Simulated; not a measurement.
## BaFeO$_{3}$: constraining the magnetisation

We look at BaFeO$_{3}$: an experimental structure (space group Pm-3m), with 5 atoms per cell. Source: COD entry 4124844; it may be a high-temperature, high-pressure or metastable form.

```
Fe O Ba
1.0
     4.02000    0.00000    0.00000
     0.00000    4.02000    0.00000
     0.00000    0.00000    4.02000
Fe O Ba
1 3 1
Cartesian
  2.0100 2.0100 2.0100
  2.0100 2.0100 0.0000
  0.0000 2.0100 2.0100
  2.0100 0.0000 2.0100
  0.0000 0.0000 0.0000
```

Atoms are numbered from 1 in the order listed.

All numbers below come from an electronic-structure code, DFT, r2SCAN, PAW, plane waves, scalar-relativistic.

```json
{
  "Plane-wave cutoff": "500 eV",
  "k-point mesh": "5×5×5 (Γ-centred)",
  "Occupations": "Fermi–Dirac smearing, 0.05 eV",
  "Valence electrons": "44"
}
```

Site moments are integrals over atomic spheres and don't add up to the total.

A semilocal functional without U tends to delocalise d and f electrons, and can give a metal where the real compound is an insulator.

For a metal this mesh leaves errors of several meV/atom.

Each run fixes N↑ − N↓ and starts with that moment spread in parallel over the Fe atoms; no search for lower states follows. Energies are free energies per cell above the lowest run, the runs with a free moment included. Each row is one local solution, which need not be the lowest state at that M. The run at M = 0 starts without moments and gives the spin-unpolarised solution. The cell holds one magnetic atom, so only parallel order fits; orders in a larger cell may lie lower. The program warns that the SCF threshold is loose for stress, so pressures can be off by 0.1 GPa or more.

The run at M = 3.02 μB took 12 s on 2 threads of Intel(R) Xeon(R) Processor @ 2.50GHz (Skylake/Cascade Lake), on a shared host, peak memory 0.5 GiB.

```csv
fixed M (μB/cell),F − F(lowest) (meV/cell),moments of Fe1 O2 O3 O4 (μB),absolute moment (μB),pressure (GPa)
0.00,2042,0.00 0.00 0.00 0.00,0.00,-16.2
0.76,1830,0.44 0.10 0.10 0.10,1.22,-14.6
1.51,1513,1.40 0.01 0.01 0.01,1.78,-15.3
2.27,962,2.45 -0.11 -0.11 -0.11,3.08,-11.5
3.02,376,2.81 0.00 0.00 0.00,3.58,-11.4
3.78,43,3.26 0.09 0.09 0.09,4.05,-9.1
4.53,73,3.49 0.25 0.25 0.25,4.59,-5.9
5.29,435,3.71 0.41 0.41 0.41,5.34,-1.2
6.05,1233,3.93 0.57 0.57 0.57,6.10,4.7
```

The lowest fixed-moment run is the one at M = 3.78 μB (43 meV). With the constraint released: “usual moment scaled by 0.1, free total moment [Fe1 0.40 μB]” ends at 4.00 μB, 0 meV; “usual moment, free total moment [Fe1 4.00 μB]” ends at 4.00 μB, 0 meV. The M = 0 row needn't join the curve of the others.
